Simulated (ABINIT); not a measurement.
Crystal: Li2S.

```
S Li
1.0
     0.00000    2.84450    2.84450
     2.84450    0.00000    2.84450
     2.84450    2.84450    0.00000
S Li
1 2
Direct
  0.00000 0.00000 0.00000
  0.75000 0.75000 0.75000
  0.25000 0.25000 0.25000
```

Base run:

```yaml
Program: ABINIT 10.8.3 (patched build)
Functional: PW91
Potentials_or_basis: JTH PAW PBE v2.0
Cutoff: 544 eV
k_mesh: 8 × 8 × 8
Occupations: fermi-dirac, width 0.05 eV
Spin: no spin polarisation
```

Its results: band gap on the k mesh 3.39 eV, indirect (least direct gap 4.27 eV); pressure 0.0 GPa.

Q: After a change of settings the same cell gave: band gap on the k mesh 3.63 eV, indirect (least direct gap 4.51 eV); pressure 1.3 GPa. Which change was it?
A. functional from PW91 to PBEsol; k mesh from 8 × 8 × 8 to 10 × 10 × 10
B. functional from PW91 to BLYP
C. functional from PW91 to PBE
D. functional from PW91 to PBE; k mesh from 8 × 8 × 8 to 3 × 3 × 3

A: B.

BLYP binds less tightly than PW91, so the same cell stands under more pressure.

Caveats: the PAW data sets were made with another functional, which shifts forces and pressure a little.

Time and hardware: 7 timed runs behind this (inputs of 3 atoms) needed 5.1 to 62 s of wall time each (median 46 s), on one thread of Arm Neoverse V1. For example: PBE single point, 5.1 s; PBE band structure, 46 s; PW91 band structure, 51 s; BLYP band structure, 62 s. Each time covers all that its run computed. The hosts were shared, so the times are rough.
